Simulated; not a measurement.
The system is EuSi2Pd2.

```
CELL_PARAMETERS angstrom
-2.11839 2.11839 4.97638
2.11839 -2.11839 4.97638
2.11839 2.11839 -4.97638
ATOMIC_POSITIONS crystal
Eu 0.00000 0.00000 0.00000
Pd 0.75000 0.25000 0.50000
Pd 0.25000 0.75000 0.50000
Si 0.37845 0.37845 0.00000
Si 0.62155 0.62155 0.00000
```

The cell is a database's computed one.

Base run:

| Property | Result |
| --- | --- |
| Program | unnamed code |
| Functional | PBEsol |
| Potentials or basis | built-in PAW |
| Cutoff | 420 eV (not typed: the program's choice for these potentials) |
| k mesh | 7 × 7 × 7 |
| Occupations | fermi-dirac, width 0.05 eV |
| Spin | collinear spin, ferromagnetic start |
| Starting moments | [14.0, 0.0, 0.0, 0.0, 0.0] μB |
| Fixed moment | 14 μB |

Its results: pressure 12.9 GPa; site moments Eu +7.45; Pd +1.01; Si +0.64 μB; largest force 0.029 eV/Å.

The run is repeated on the same cell with these changes: fixed moment from 14 μB to 10.5 μB; moments at the start from [14.0, 0.0, 0.0, 0.0, 0.0] to [10.5, 0.0, 0.0, 0.0, 0.0]. What comes out?

Pressure -0.5 GPa; site moments Eu +7.12; Pd +0.55; Si +0.29 μB; largest force 0.363 eV/Å.

Caveats: the total moment is fixed, so each spin has its own Fermi level; the PAW data sets come from PBE, with cores solved anew for the run's functional, which leaves a small shift of forces and pressure; the thresholds are loose for stress.

Time and hardware: of two timed runs behind this (PBEsol single point; inputs of 5 atoms), the shorter needed 7.3 s of wall time and the longer 7.9 s, on 2 threads of Intel Xeon 6975P-C (Granite Rapids). Launch command: `dft run input.yaml --threads 2 --pin off --max-ram 5632MiB --backend cpu --events-out ev --progress --plain --runs-dir out`. The hosts were shared with other jobs. The program was a development build.
